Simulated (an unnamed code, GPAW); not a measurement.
Given: the input of a run of the unnamed code on HfB.

input.yaml

```yaml
crystal:
  lattice:
    - [0.0, 2.31, 2.31]
    - [2.31, 0.0, 2.31]
    - [2.31, 2.31, 0.0]
  atoms:
    - { symbol: Hf, position: [0.489383, 0.50055, 0.523872] }
    - { symbol: B, position: [-0.035764, -0.018014, 0.048761] }
kpoints:
  mp_grid: { grid: [10, 10, 10] }
scf:
  occupations: { method: gaussian, width: 0.05 }
hamiltonian:
  xc: rpbe
  pseudopotentials: { kind: all_electron, lapw: { basis_error: 0.001 } }
output:
  forces: true
  stress: true
  eigenvalues: true
```

Potentials or basis: all-electron LAPW, scalar-relativistic.

Launch:

```sh
$ dft run input.yaml --threads 1 --pin off --max-ram 3072MiB --backend cpu --events-out ev --progress --plain --runs-dir out
```

Question: What does the same run look like in GPAW 26.7.0 (ASE script)? Potentials or basis there: the program's PAW data sets (release 1.2.1) made for this functional, cutoff 800 eV.

Answer: As run (cutoffs and basis follow the program's own potentials, and thresholds, step limits or extra output files can differ):

File run.py:

```python
from ase.dft.bandgap import bandgap
from ase.io import read, write
from ase.units import Bohr, GPa
from gpaw import GPAW, PW
from gpaw.elf import elf_from_dft_calculation

atoms = read('HfB.xyz')

calc = GPAW(mode=PW(800),
            xc='RPBE',
            kpts={'size': (10, 10, 10), 'gamma': True},
            occupations={'name': 'methfessel-paxton', 'order': 0, 'width': 0.05},
            nbands=17,
            convergence={'density': 1e-05, 'energy': 1e-05},
            maxiter=150,
            txt='gpaw.txt')
atoms.calc = calc
energy = atoms.get_potential_energy()
forces = atoms.get_forces()
stress = atoms.get_stress()
calc.write('gs.gpw')
write('result.traj', atoms)
print(f'Energy: {energy:.6f} eV')
print('Forces (eV/A):')
print(forces.round(4))
print('Stress (GPa):', (stress / GPa).round(3))
print('Fermi level:', round(calc.get_fermi_level(), 4), 'eV')
print(f'Gap: {bandgap(calc)[0]:.4f} eV, direct: {bandgap(calc, direct=True)[0]:.4f} eV')

# fields on the real-space grid
write('density.cube', atoms, data=calc.get_pseudo_density() * Bohr**3)
write('potential.cube', atoms, data=calc.get_electrostatic_potential())
write('elf.cube', atoms, data=elf_from_dft_calculation(calc).data)
```

File HfB.xyz:

```xyz
2
Lattice="0.0000000000 2.3100000000 2.3100000000 2.3100000000 0.0000000000 2.3100000000 2.3100000000 2.3100000000 0.0000000000" Properties=species:S:1:pos:R:3 pbc="T T T"
Hf     2.3664148200      2.3406190500      2.2867452300
B      0.0710255700      0.0300230700     -0.1242271800
```

Potentials or basis: the program's PAW data sets (release 1.2.1) made for this functional, pw.

Command:

```console
$ OMP_NUM_THREADS=1 python run.py
```

Both were run:

|  | unnamed code | GPAW |
| --- | --- | --- |
| Pressure | 34.1 GPa | 36.7 GPa |
| Largest force | 1.156 eV/Å | 1.197 eV/Å |

Where the unnamed code's input types no cutoff or centring, it takes its own default and a Γ-centred mesh.

The two runs disagree by more than potentials and bases usually give (in gap, levels, pressure or energy); the cause wasn't traced.

The cell lies far from this level's equilibrium.

Pressure is positive in compression.

Wall time with 2 atoms in the input: RPBE single point in the unnamed code, 2.7 min on one thread of Intel Xeon at 2.7 GHz. The hosts were shared, and the unnamed code was a development build.
